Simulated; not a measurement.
A single-point calculation of SnS2 (P6_3mc) from a database structure with a PAW code, at the level DDH-PBE0. Cell and atoms come from a relaxation with r2SCAN+rVV10.

Input (YAML):
```yaml
crystal:
  lattice:
    - [3.6608685911, 0.0, 0.0]
    - [-1.8304342955, 3.1704051998, 0.0]
    - [0.0, 0.0, 11.9399498698]
  atoms:
    - { symbol: Sn, position: [0.3333333333, 0.6666666667, 0.6250356554] }
    - { symbol: Sn, position: [0.6666666667, 0.3333333333, 0.1250356554] }
    - { symbol: S, position: [0.6666666667, 0.3333333333, 0.7476054865] }
    - { symbol: S, position: [0.3333333333, 0.6666666667, 0.2476054865] }
    - { symbol: S, position: [0.0, 0.0, 0.0023608579] }
    - { symbol: S, position: [0.0, 0.0, 0.5023608579] }
  host: atoms
kpoints:
  mp_grid: { grid: [6, 6, 2] }
  band_path:
    path:
      - [0.0, 0.0, 0.0]
      - [0.5, 0.0, 0.0]
      - [0.3333333333, 0.3333333333, 0.0]
      - [0.0, 0.0, 0.5]
      - [0.5, 0.0, 0.5]
      - [0.3333333333, 0.3333333333, 0.5]
      - [-0.109375, 0.21875, 0.0]
      - [0.0, 0.5, 0.0]
    npoints: 1
hamiltonian:
  xc:
    exchange: pbe
    correlation: pbe
    exx: { coeff: inverse_dielectric }
scf:
  occupations: { method: fixed }
  n_extra_bands: 5
output:
  forces: true
  stress: true
  eigenvalues: true
```

Run as `dft run input.yaml --threads 4 --pin off --max-ram 5529MiB --backend cpu --events-out ev --progress --plain --runs-dir out`. Wall time 2.1 min on 4 threads of Arm Neoverse V2, with other jobs on the host; peak host memory 2.3 GiB.

The log, with set-up remarks and timings taken out:
```
Functional definition: unnamed
ε∞ on k-mesh 6×6×4 of a primitive cell: xx 8.1724, yy 8.1724, zz 5.5720; 3/Tr ε∞, of that cell with its empty space = 0.13688114883856595
Crystal: 6 atoms, lattice volume = 138.580 Å³
Basis set: ecut = 420 eV, 2691 PW (Γ)
Bands: 31, of which v1, the nominal top of the filled ones, is band 26 counted from 1 (25 counted from 0)
Symmetry: 12 space group operations
Space group: P63mc (ITA 186)
k-points: 14 of 72
hybrid outer 1: dexx = +5.571e-3 eV, tail = 9.85e-6 eV
hybrid outer 2: dexx = +1.327e-7 eV, tail = 2.97e-9 eV, Δε = 6.84e-4 eV, ΔF = 2.33e-3 eV/Å
hybrid SCF converged: 2 outer / 11 inner (+3 warm-up)
Free energy (F): -15664.144130 eV
Fermi energy:    5.643665 eV
--- Per-component energies (eV) ---
  E_band       = -309.568465
  E_kinetic    = 800.468176
  E_local      = -3275.919704
  E_nonlocal   = 52.920009
  E_hartree    = 1730.093070
  E_xc         = -1002.267497
  E_vxc        = -470.499228
  E_exx        = -76.385631
  E_paw        = -10764.146411
  E_vpaw       = -723.952577
  E_ewald      = -3129.014043
  E_core_change = 0.107897
--- Forces (eV/Å), atoms counted from 1 ---
  atom   1  Sn      0.00000      0.00000    -0.00378
  atom   2  Sn      0.00000      0.00000    -0.00378
  atom   3  S       0.00000      0.00000    -0.06314
  atom   4  S       0.00000      0.00000    -0.06314
  atom   5  S       0.00000      0.00000      0.06690
  atom   6  S       0.00000      0.00000      0.06690
--- Stress (GPa, compression-positive) ---
        1.223920       0.000000       0.000000
        0.000000       1.223920       0.000000
        0.000000       0.000000       1.247263
  P = ⅓ Tr σ = 1.2317 GPa (12.317 kbar)
--- Band table (eV; the first three rows and the last of 14) ---
  k-point 0: bands = […, 5.0497, 5.3648, 5.3648, 5.4841, 5.4841, 5.6437, 8.4815, 9.6248, 10.2043, 10.3361, …]
  k-point 1: bands = […, 4.9906, 4.9906, 5.4314, 5.4314, 5.4314, 5.4314, 9.1504, 9.1504, 10.2668, 10.2668, …]
  k-point 2: bands = […, 4.3657, 4.3799, 4.5313, 5.4311, 5.6231, 5.6272, 9.3835, 9.5252, 11.0936, 11.3857, …]
  k-point 13: bands = […, 2.1628, 2.1628, 4.8440, 4.8440, 4.8456, 4.8456, 9.1657, 9.1657, 12.7817, 12.7817, …]
```

The rows of the band table are 0: (0, 0, 0) = Γ, 1: (0, 0, -1/2) = A, 2: (0, 1/6, 0), 13: (1/3, 1/3, -1/2) = H.

bands.tsv, columns around the gap (it counts bands from 0):
```tsv
# k_distance	band_21	band_22	band_23	band_24	band_25	band_26	band_27	band_28	band_29
# fermi_ev = 5.643665
# [0, 0, 0] at k_distance = 0.000000
# [0.5, 0, 0] at k_distance = 0.990912
# [0.3333333333, 0.3333333333, 0] at k_distance = 1.563015
# [0, 0, 0.5] at k_distance = 2.737085
# [0.5, 0, 0.5] at k_distance = 3.727997
# [0.3333333333, 0.3333333333, 0.5] at k_distance = 4.300100
# [-0.109375, 0.21875, 0] at k_distance = 5.344041
# [0, 0.5, 0] at k_distance = 6.035769
# levels_relative_to = fermi_ev
0.000	-0.279	-0.279	-0.160	-0.160	0.000	2.838	3.981	4.561	4.692
0.991	-2.209	-0.875	-0.538	-0.343	-0.229	2.149	2.537	5.457	5.784
1.563	-3.381	-1.296	-0.862	-0.862	-0.324	3.632	3.632	6.491	6.957
2.737	-0.653	-0.212	-0.212	-0.212	-0.212	3.507	3.507	4.623	4.623
3.728	-2.279	-0.739	-0.739	-0.382	-0.382	2.440	2.440	5.562	5.562
4.300	-3.481	-0.800	-0.800	-0.798	-0.798	3.522	3.522	7.138	7.138
5.344	-0.888	-0.649	-0.498	-0.441	0.025	3.868	3.928	5.902	6.011
6.036	-2.209	-0.875	-0.538	-0.343	-0.229	2.149	2.537	5.457	5.784
```
In order the rows are Γ, M, K, A, L, H, K–Γ (0.67), M.

With DDH-PBE0 the valence top lies at K–Γ (0.67 of the way from K) and the conduction bottom at M, 2.12 eV higher; the smallest vertical gap, at M, is 2.38 eV. The fraction of exact exchange came out as 0.137. The mean pressure at these positions is +1.2 GPa, compression counted positive. (The program warns that its thresholds are loose for a hybrid's stress.) The largest force is 0.07 eV/Å.

The values are computed, spin-unpolarised, and not measurements.

Spin-orbit coupling is left out.

The meshes of the hybrids are coarse, so their gaps aren't converged to the digits shown.
